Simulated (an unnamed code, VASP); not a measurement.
**InGaAs2: VASP beside the unnamed code**

File INCAR:

```
SYSTEM = InGaAs2
PREC = Accurate ; ENCUT = 520
EDIFF = 1E-7 ; ISMEAR = -1
SIGMA = 0.05 ; LREAL = .FALSE.
LASPH = .TRUE. ; NELM = 100
ALGO = Normal ; ISIF = 2
LWAVE = .FALSE. ; LCHARG = .FALSE.
GGA = PE ; NBANDS = 26
```

The input KPOINTS:

```
Automatic mesh
0
G
  6 6 5
  0 0 0
```

The input POSCAR:

```
InGaAs2
1.0
    4.2529821572      0.0000000000      0.0000000000
    0.0000000000      4.2529821572      0.0000000000
    0.0000000000      0.0000000000      6.0016335746
In As Ga
1 2 1
Direct
    0.0000000000      0.0000000000      0.5000000000
    0.0000000000      0.5000000000      0.2315250000
    0.5000000000      0.0000000000      0.7684750000
    0.5000000000      0.5000000000      0.0000000000
```

input.yaml

```yaml
crystal:
  lattice:
    - [4.2529821572, 0.0, 0.0]
    - [0.0, 4.2529821572, 0.0]
    - [0.0, 0.0, 6.0016335746]
  atoms:
    - { symbol: In, position: [0.0, 0.0, 0.5] }
    - { symbol: As, position: [0.0, 0.5, 0.231525] }
    - { symbol: As, position: [0.5, 0.0, 0.768475] }
    - { symbol: Ga, position: [0.5, 0.5, 0.0] }
hamiltonian:
  xc: pbe
  pseudopotentials: { kind: paw }
kpoints:
  mp_grid: { grid: [6, 6, 5] }
scf:
  occupations: { method: fermi_dirac, width: 0.05 }
output:
  forces: true
  stress: true
  eigenvalues: true
  write_density: true
  write_potential: true
  elf: true
  volumetric_format: npy
```

Change from the starting cell: volume scaled by 1.02.

Alike in both runs: task single point; functional PBE; k mesh 6 × 6 × 5; occupations fermi-dirac, width 0.05 eV; no spin polarisation.

|  | VASP | unnamed code |
| --- | --- | --- |
| version | VASP 6.6.1 | unnamed code |
| potentials or method | VASP PAW PBE potentials, release 64 (In_d, As, Ga_d) | unnamed-code PAW |
| plane-wave cutoff (eV) | 520 | 420 |
| valence electrons in the cell | 36 | 56 |

```csv
,VASP,unnamed code,unnamed code less VASP
gap on the k mesh at the Fermi level (eV),none,none,-
pressure (GPa),-0.9,-1.0,-0.09
largest component of the traceless stress (GPa),0.18,0.18,+0.003
rms of the force components (eV/Å),0.013,0.016,+0.0026
```

Atom by atom the forces differ by 0.003 eV/Å (rms over components). A gap of «none» marks a metal or a gap that the smearing closes. The two sets of potentials don't hold the same shells in valence.

Run times:

|  | VASP | unnamed code |
| --- | --- | --- |
| wall time | not given | 3.1 s |
| run on | 1 core | 2 threads |
| processor | Intel Xeon 6975P-C (Granite Rapids) | Intel Xeon Platinum 8581C (Emerald Rapids) |
| launch command | `mpirun -np 1 vasp_std > vasp.out` | `dft run input.yaml --threads 2 --pin off --max-ram 5120MiB --backend cpu --events-out ev --progress --plain --runs-dir out` |

Each run was timed once on a shared host, so it is rough. A time includes anything else that the run computed. The unnamed code was a development build.
